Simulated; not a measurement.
BN: relaxation of cell and atoms with r2SCAN

Crystal: BN.

```xyz
2
Lattice="1.2511 0.7223 3.3729 -1.2511 0.7223 3.3729 0.0000 -1.4447 3.3729" Properties=species:S:1:pos:R:3 pbc="T T T"
N     0.0000    0.0000    6.7517
B     0.0000    0.0000    0.0033
```

The cell is a database's computed one.

- Program: an electronic-structure code
- Task: relaxation of cell and atoms
- Functional: r2SCAN
- Potentials or basis: all-electron LAPW, scalar-relativistic
- Basis error allowed: 0.001 eV/atom
- k mesh: 12 × 12 × 12
- Occupations: fermi-dirac, width 0.05 eV
- Spin: no spin polarisation

```json
{
  "Relaxed volume": "9.29 Å³/atom",
  "Relaxed cell": "a = 3.721 Å, b = 3.721 Å, c = 3.721 Å, α = 39.26°, β = 39.26°, γ = 39.26°",
  "Space group after relaxing (to 0.05 Å)": "R3m (No. 160)",
  "Energy gained by relaxing": "0.2 meV/atom",
  "Ionic steps": "5",
  "Pressure after relaxing": "0.0 GPa",
  "Band gap on the k mesh": "4.83 eV"
}
```

The path:
| step | energy change (eV) | largest force (eV/Å) | volume (Å³) |
| --- | --- | --- | --- |
| 1 | 0.0000 | 0.0082 | 18.29 |
| 2 | -0.0003 | 0.0004 | 18.40 |
| 3 | -0.0004 | 0.0019 | 18.55 |
| 4 | -0.0004 | 0.0009 | 18.57 |
| 5 | -0.0005 | 0.0009 | 18.57 |

Final structure:
```yaml
crystal:
  lattice:
    - [1.25029, 0.72186, 3.43002]
    - [-1.25029, 0.72186, 3.43002]
    - [0.00000, -1.44372, 3.43002]
  atoms:
    - { symbol: N, position: [0.66719, 0.66719, 0.66719] }
    - { symbol: B, position: [0.00038, 0.00038, 0.00038] }
```

Run time: 2.7 min on 1 thread of Arm Neoverse N1, on a shared host, peak memory 0.46 GiB.

A k mesh can miss the band edges. r2SCAN opens gaps a little over a GGA but as a rule still falls short of measured ones.
